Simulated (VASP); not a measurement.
# WN2 (R-3m) in VASP: further runs, part 2 of 2

VASP 6.6.1. Earlier steps stand in the parts before.

## 4. Single point, LDA, spin-orbit coupling, no magnetisation

The input, INCAR:

```
SYSTEM = WN2
PREC = Accurate
ENCUT = 250
EDIFF = 1E-7
ISMEAR = 0
SIGMA = 0.02
LREAL = .False.
LASPH = .True.
NELM = 100
ALGO = Normal
ISIF = 2
LWAVE = .False.
LCHARG = .False.
LNONCOLLINEAR = .True.
MAGMOM = 0 0 0 0 0 0 0 0 0
LORBIT = 11
LSORBIT = .True.
GGA_COMPAT = .False.
LMAXMIX = 4
NBANDS = 40
```

The input, KPOINTS:

```
Automatic mesh
0
Gamma
  6 6 6
  0 0 0
```

The input, POSCAR:

```
WN2
1.0
    1.4450000000      0.8342711390      5.4666666667
   -1.4450000000      0.8342711390      5.4666666667
    0.0000000000     -1.6685422780      5.4666666667
W N
1 2
Direct
    0.0000000000      0.0000000000      0.0000000000
    0.8230000000      0.8230000000      0.8230000000
    0.1770000000      0.1770000000      0.1770000000
```

Potentials or basis: VASP PAW LDA potentials, release 64 (W_sv, N).

Launch:

```
$ cat potpaw_LDA.64/W_sv/POTCAR potpaw_LDA.64/N/POTCAR > POTCAR
$ mpirun -np 1 vasp_ncl > vasp.out
```

OUTCAR:

```text
SYSTEM = WN2
   PREC = Accurate
   ENCUT = 250
   EDIFF = 1E-7
   ISMEAR = 0
   LREAL = .False.
   LASPH = .True.
   NELM = 100
   ISIF = 2
   LNONCOLLINEAR = .True.
   LORBIT = 11
   LSORBIT = .True.

 Found     32 irreducible k-points:

 Following reciprocal coordinates:
            Coordinates               Weight
  0.000000  0.000000  0.000000      1.000000
  0.166667 -0.000000 -0.000000      6.000000
  0.333333 -0.000000 -0.000000      6.000000
  0.500000  0.000000 -0.000000      3.000000
  0.166667  0.166667 -0.000000      6.000000
  0.333333  0.166667  0.000000     12.000000
   k-points           NKPTS =     32   k-points in BZ     NKDIM =     32   number of bands    NBANDS=     40
   number of dos      NEDOS =    301   number of ions     NIONS =      3
[... 405 lines left out ...]
     0.0000000     0.0000000     0.0000000     0.0000000     0.0000000     0.0000000     0.0000000
     0.0000000     0.0000000     0.0000000     0.0000000     0.0000000     0.0000000     0.0000000
     0.0000000     0.0000000     0.0000000     0.0000000     0.0000000     0.0000000     0.0000000
     0.0000000     0.0000000     0.0000000     0.0000000     0.0000000     0.0000000     0.0000000
     0.0000000     0.0000000     0.0000000     0.0000000     0.0000000     0.0000000     0.0000000

 total charge

# of ion       s       p       d       tot
------------------------------------------
    1        2.366   6.152   3.194  11.712
    2        1.455   1.958   0.000   3.413
    3        1.455   1.958   0.000   3.413
--------------------------------------------------
tot          5.276  10.068   3.194  18.539

 magnetization (x)

# of ion       s       p       d       tot
------------------------------------------
    1        0.000  -0.000   0.000   0.000
    2       -0.000   0.000   0.000   0.000
    3       -0.000   0.000   0.000   0.000
--------------------------------------------------
tot         -0.000   0.000   0.000   0.000

 magnetization (y)

# of ion       s       p       d       tot
------------------------------------------
    1        0.000   0.000   0.000   0.000
    2        0.000   0.000   0.000   0.000
    3        0.000   0.000   0.000   0.000
--------------------------------------------------
tot          0.000   0.000   0.000   0.000

 magnetization (z)

# of ion       s       p       d       tot
------------------------------------------
    1        0.000   0.000   0.000   0.000
    2        0.000   0.000   0.000   0.000
    3        0.000   0.000   0.000   0.000
--------------------------------------------------
tot          0.000   0.000   0.000   0.000
```

OSZICAR:

```text
N       E                     dE             d eps       ncg     rms          rms(c)
DAV:   1     0.151393133733E+03    0.15139E+03   -0.80763E+03  2688   0.773E+02
DAV:   2    -0.180402035586E+02   -0.16943E+03   -0.15901E+03  3016   0.274E+02
DAV:   3    -0.263352034030E+02   -0.82950E+01   -0.80496E+01  3056   0.637E+01
DAV:   4    -0.264183236985E+02   -0.83120E-01   -0.82943E-01  2776   0.667E+00
DAV:   5    -0.264190526071E+02   -0.72891E-03   -0.72889E-03  2976   0.610E-01    0.129E+01
DAV:   6    -0.257940449132E+02    0.62501E+00   -0.16576E+00  2904   0.108E+01    0.596E+00
DAV:   7    -0.255448616931E+02    0.24918E+00   -0.60321E-01  2968   0.697E+00    0.467E+00
DAV:   8    -0.252389145465E+02    0.30595E+00   -0.40231E-01  2808   0.442E+00    0.123E+00
DAV:   9    -0.252288844658E+02    0.10030E-01   -0.29929E-02  2688   0.102E+00    0.609E-01
DAV:  10    -0.252281257257E+02    0.75874E-03   -0.49554E-03  2888   0.549E-01    0.263E-01
DAV:  11    -0.252272872489E+02    0.83848E-03   -0.70031E-04  2776   0.203E-01    0.798E-02
DAV:  12    -0.252272076747E+02    0.79574E-04   -0.13020E-04  2872   0.728E-02    0.220E-02
DAV:  13    -0.252272065833E+02    0.10914E-05   -0.15208E-05  2872   0.278E-02    0.119E-02
DAV:  14    -0.252272065944E+02   -0.11135E-07   -0.47524E-07  2640   0.476E-03
   1 F= -.25227207E+02 E0= -.25226525E+02  d E =-.136234E-02  mag=    -0.0000    -0.0000     0.0000
```

stdout:

```text
POSCAR found type information on POSCAR W N
 POSCAR found :  2 types and       3 ions
 scaLAPACK will be used
 LDA part: xc-table for (Slater(with rela. corr.)+CA(PZ))
 , standard interpolation
 POSCAR, INCAR and KPOINTS ok, starting setup
 FFT: planning ... GRIDC
 FFT: planning ... GRID_SOFT
 FFT: planning ... GRID
 WAVECAR not read
 entering main loop
```

It took 63 s on 1 thread of Intel Xeon 6975P-C (Granite Rapids), shared host; peak memory 0.23 GiB.

The run converged, but a check on its numbers failed (symmetry, net force, bounds or a known fault of this set-up), so they aren't taken as properties of the crystal.

Caveat: the k mesh is coarse (spacing up to 0.42 Å⁻¹), so the values aren't converged; the cutoff lies under the usual one of these potentials, so the numbers hold a large basis-set error; the pressure on the cell as given is tens of GPa.

## 5. Single point, LDA, spin-orbit coupling, no magnetisation

INCAR, as its differences from that of step 4:

```diff
@@ -2,3 +2,3 @@
 PREC = Accurate
-ENCUT = 250
+ENCUT = 400
 EDIFF = 1E-7
```

The input, KPOINTS:

```
Automatic mesh
0
Gamma
  5 5 5
  0 0 0
```

POSCAR is that of step 4.

Potentials or basis: VASP PAW LDA potentials, release 64 (W_sv, N).

Launch:

```
$ cat potpaw_LDA.64/W_sv/POTCAR potpaw_LDA.64/N/POTCAR > POTCAR
$ mpirun -np 1 vasp_ncl > vasp.out
```

OUTCAR:

```text
SYSTEM = WN2
   PREC = Accurate
   ENCUT = 400
   EDIFF = 1E-7
   ISMEAR = 0
   LREAL = .False.
   LASPH = .True.
   NELM = 100
   ISIF = 2
   LNONCOLLINEAR = .True.
   LORBIT = 11
   LSORBIT = .True.

 Found     19 irreducible k-points:

 Following reciprocal coordinates:
            Coordinates               Weight
  0.000000  0.000000  0.000000      1.000000
  0.200000 -0.000000  0.000000      6.000000
  0.400000 -0.000000 -0.000000      6.000000
  0.200000  0.200000  0.000000      6.000000
  0.400000  0.200000 -0.000000     12.000000
 -0.400000  0.200000  0.000000     12.000000
   k-points           NKPTS =     19   k-points in BZ     NKDIM =     19   number of bands    NBANDS=     40
   number of dos      NEDOS =    301   number of ions     NIONS =      3
[... 403 lines left out ...]
     0.0000000     0.0000000     0.0000000     0.0000000     0.0000000     0.0000000     0.0000000
     0.0000000     0.0000000     0.0000000     0.0000000     0.0000000     0.0000000     0.0000000
     0.0000000     0.0000000     0.0000000     0.0000000     0.0000000     0.0000000     0.0000000
     0.0000000     0.0000000     0.0000000     0.0000000     0.0000000     0.0000000     0.0000000
     0.0000000     0.0000000     0.0000000     0.0000000     0.0000000     0.0000000     0.0000000

 total charge

# of ion       s       p       d       tot
------------------------------------------
    1        2.369   6.123   3.240  11.732
    2        1.380   2.008   0.000   3.388
    3        1.380   2.008   0.000   3.388
--------------------------------------------------
tot          5.129  10.139   3.240  18.507

 magnetization (x)

# of ion       s       p       d       tot
------------------------------------------
    1        0.000  -0.000  -0.000  -0.000
    2        0.000  -0.000   0.000  -0.000
    3        0.000  -0.000   0.000  -0.000
--------------------------------------------------
tot          0.000  -0.000  -0.000  -0.000

 magnetization (y)

# of ion       s       p       d       tot
------------------------------------------
    1       -0.000   0.000   0.000  -0.000
    2        0.000   0.000   0.000   0.000
    3        0.000   0.000   0.000   0.000
--------------------------------------------------
tot         -0.000   0.000   0.000   0.000

 magnetization (z)

# of ion       s       p       d       tot
------------------------------------------
    1        0.000   0.000   0.000   0.000
    2        0.000   0.000   0.000   0.000
    3        0.000   0.000   0.000   0.000
--------------------------------------------------
tot          0.000   0.000   0.000   0.000
```

stdout:

```text
POSCAR found type information on POSCAR W N
 POSCAR found :  2 types and       3 ions
 scaLAPACK will be used
 LDA part: xc-table for (Slater(with rela. corr.)+CA(PZ))
 , standard interpolation
 POSCAR, INCAR and KPOINTS ok, starting setup
 FFT: planning ... GRIDC
 FFT: planning ... GRID_SOFT
 FFT: planning ... GRID
 WAVECAR not read
 entering main loop
```

Run time: 97 s. Hardware: 1 thread of Intel Xeon 6975P-C (Granite Rapids), shared host; peak memory 0.38 GiB.

The run converged, but some of its settings lie outside the range that counts as converged, so its numbers aren't taken as properties of the crystal.

Results:

```yaml
Free_energy: -24.7630 eV
Largest_force: 0.616 eV/Å
Valence_electrons_inside_the_program's_atomic_spheres: W 11.73; N 3.39
```

Caveat: the k mesh is coarse (spacing up to 0.51 Å⁻¹), so the values aren't converged; the cutoff is under 1.25 times the usual one of these potentials, so pressure, stress and relaxed cells hold a basis-set (Pulay) error; the pressure on the cell as given is tens of GPa.

## 6. Single point, LDA, spin-orbit coupling, no magnetisation

INCAR, as its differences from that of step 5:

```diff
@@ -2,3 +2,3 @@
 PREC = Accurate
-ENCUT = 400
+ENCUT = 500
 EDIFF = 1E-7
```

KPOINTS is that of step 5.

POSCAR is that of step 5.

Potentials or basis: VASP PAW LDA potentials, release 64 (W_sv, N).

Launch:

```
$ cat potpaw_LDA.64/W_sv/POTCAR potpaw_LDA.64/N/POTCAR > POTCAR
$ mpirun -np 1 vasp_ncl > vasp.out
```

OUTCAR:

```text
SYSTEM = WN2
   PREC = Accurate
   ENCUT = 500
   EDIFF = 1E-7
   ISMEAR = 0
   LREAL = .False.
   LASPH = .True.
   NELM = 100
   ISIF = 2
   LNONCOLLINEAR = .True.
   LORBIT = 11
   LSORBIT = .True.

 Found     19 irreducible k-points:

 Following reciprocal coordinates:
            Coordinates               Weight
  0.000000  0.000000  0.000000      1.000000
  0.200000 -0.000000  0.000000      6.000000
  0.400000 -0.000000 -0.000000      6.000000
  0.200000  0.200000  0.000000      6.000000
  0.400000  0.200000 -0.000000     12.000000
 -0.400000  0.200000  0.000000     12.000000
   k-points           NKPTS =     19   k-points in BZ     NKDIM =     19   number of bands    NBANDS=     40
   number of dos      NEDOS =    301   number of ions     NIONS =      3
   total plane-waves  NPLWV =  74088
   dimension x,y,z NGX =    42 NGY =   42 NGZ =   42
   dimension x,y,z NGXF=    84 NGYF=   84 NGZF=   84
   ions per type =               1   2
   NGX,Y,Z   is equivalent  to a cutoff of  12.22, 12.22, 12.22 a.u.
   NGXF,Y,Z  is equivalent  to a cutoff of  24.43, 24.43, 24.43 a.u.
 SYSTEM =  WN2
   PREC   = accura    normal or accurate (medium, high low for compatibility)
   ISTART =      0    job   : 0-new  1-cont  2-samecut
   ICHARG =      2    charge: 1-file 2-atom 10-const
   ISPIN  =      1    spin polarized calculation?
   LNONCOLLINEAR =      T non collinear calculations
   LSORBIT =      T    spin-orbit coupling
   LASPH  =      T    aspherical Exc in radial PAW
   ENCUT  =  500.0 eV  36.75 Ry    6.06 a.u.  10.42 10.42 10.42*2*pi/ulx,y,z
   NELM   =    100;   NELMIN=  2; NELMDL= -5     # of ELM steps
   EDIFF  = 0.1E-06   stopping-criterion for ELM
   LREAL  =      F    real-space projection
   EDIFFG = 0.1E-05   stopping-criterion for IOM
   NSW    =      0    number of steps for IOM
   IBRION =     -1    ionic relax: 0-MD 1-quasi-New 2-CG
   NFREE  =      0    steps in history (QN), initial steepest desc. (CG)
   ISIF   =      2    stress and relaxation
   ISYM   =      2    0-nonsym 1-usesym 2-fastsym
   POTIM  = 0.5000    time-step for ionic-motion
   TEBEG  =    0.0;   TEEND  =   0.0 temperature during run
   PSTRESS=    0.0 pullay stress
   NELECT =      24.0000    total number of electrons
[... 309 lines left out ...]
      0.00000      0.00000      0.00000         0.000000      0.000000     -0.000000
      0.00000      0.00000     13.49720         0.000000      0.000000     -0.610343
      0.00000      0.00000      2.90280         0.000000     -0.000000      0.610343
 -----------------------------------------------------------------------------------
    total drift:                                0.000000      0.000000      0.000000

  FREE ENERGIE OF THE ION-ELECTRON SYSTEM (eV)
  ---------------------------------------------------
  free  energy   TOTEN  =       -24.7575653835 eV

  energy  without entropy=      -24.7557835624  energy(sigma->0) =      -24.75667447

 Spin-Orbit-Coupling matrix elements

 Ion:    1  E_soc:     -1.8046435
 l=   1
     0.0000000    -0.2346742    -0.2373680
    -0.2346742     0.0000000    -0.2346742
    -0.2373680    -0.2346742     0.0000000
 l=   2
     0.0000000    -0.0111992     0.0000000    -0.0111992    -0.0440255
    -0.0111992     0.0000000    -0.0459072    -0.0149687    -0.0111992
     0.0000000    -0.0459072     0.0000000    -0.0459072     0.0000000
    -0.0111992    -0.0149687    -0.0459072     0.0000000    -0.0111992
    -0.0440255    -0.0111992     0.0000000    -0.0111992     0.0000000
 l=   3
     0.0000000     0.0000000     0.0000000     0.0000000     0.0000000     0.0000000     0.0000000
     0.0000000     0.0000000     0.0000000     0.0000000     0.0000000     0.0000000     0.0000000
     0.0000000     0.0000000     0.0000000     0.0000000     0.0000000     0.0000000     0.0000000
     0.0000000     0.0000000     0.0000000     0.0000000     0.0000000     0.0000000     0.0000000
[... 29 lines left out ...]
 l=   2
     0.0000000     0.0000000     0.0000000     0.0000000     0.0000000
     0.0000000     0.0000000     0.0000000     0.0000000     0.0000000
     0.0000000     0.0000000     0.0000000     0.0000000     0.0000000
     0.0000000     0.0000000     0.0000000     0.0000000     0.0000000
     0.0000000     0.0000000     0.0000000     0.0000000     0.0000000
 l=   3
     0.0000000     0.0000000     0.0000000     0.0000000     0.0000000     0.0000000     0.0000000
     0.0000000     0.0000000     0.0000000     0.0000000     0.0000000     0.0000000     0.0000000
     0.0000000     0.0000000     0.0000000     0.0000000     0.0000000     0.0000000     0.0000000
     0.0000000     0.0000000     0.0000000     0.0000000     0.0000000     0.0000000     0.0000000
     0.0000000     0.0000000     0.0000000     0.0000000     0.0000000     0.0000000     0.0000000
     0.0000000     0.0000000     0.0000000     0.0000000     0.0000000     0.0000000     0.0000000
     0.0000000     0.0000000     0.0000000     0.0000000     0.0000000     0.0000000     0.0000000

 total charge

# of ion       s       p       d       tot
------------------------------------------
    1        2.369   6.123   3.240  11.732
    2        1.368   2.019   0.000   3.386
    3        1.368   2.019   0.000   3.386
--------------------------------------------------
tot          5.104  10.160   3.240  18.505

 magnetization (x)

# of ion       s       p       d       tot
------------------------------------------
    1       -0.000   0.000  -0.000  -0.000
    2       -0.000   0.000   0.000  -0.000
    3       -0.000   0.000   0.000  -0.000
--------------------------------------------------
tot         -0.000   0.000  -0.000  -0.000

 magnetization (y)

# of ion       s       p       d       tot
------------------------------------------
    1        0.000   0.000  -0.000  -0.000
    2        0.000   0.000   0.000   0.000
    3        0.000   0.000   0.000   0.000
--------------------------------------------------
tot          0.000   0.000  -0.000  -0.000

 magnetization (z)

# of ion       s       p       d       tot
------------------------------------------
    1        0.000   0.000   0.000   0.000
    2        0.000   0.000   0.000   0.000
    3        0.000   0.000   0.000   0.000
--------------------------------------------------
tot          0.000   0.000   0.000   0.000
```

stdout:

```text
POSCAR found type information on POSCAR W N
 POSCAR found :  2 types and       3 ions
 scaLAPACK will be used
 LDA part: xc-table for (Slater(with rela. corr.)+CA(PZ))
 , standard interpolation
 POSCAR, INCAR and KPOINTS ok, starting setup
 FFT: planning ... GRIDC
 FFT: planning ... GRID_SOFT
 FFT: planning ... GRID
 WAVECAR not read
 entering main loop
```

Run time: 2.4 min. Hardware: 1 thread of Intel Xeon 6975P-C (Granite Rapids), shared host; peak memory 0.4 GiB.

The run converged, but some of its settings lie outside the range that counts as converged, so its numbers aren't taken as properties of the crystal.

Results:

```yaml
Free_energy: -24.7576 eV
Pressure: -28.4 GPa
Largest_force: 0.610 eV/Å
Valence_electrons_inside_the_program's_atomic_spheres: W 11.73; N 3.39
```

Caveat: the k mesh is coarse (spacing up to 0.51 Å⁻¹), so the values aren't converged; the pressure on the cell as given is tens of GPa.
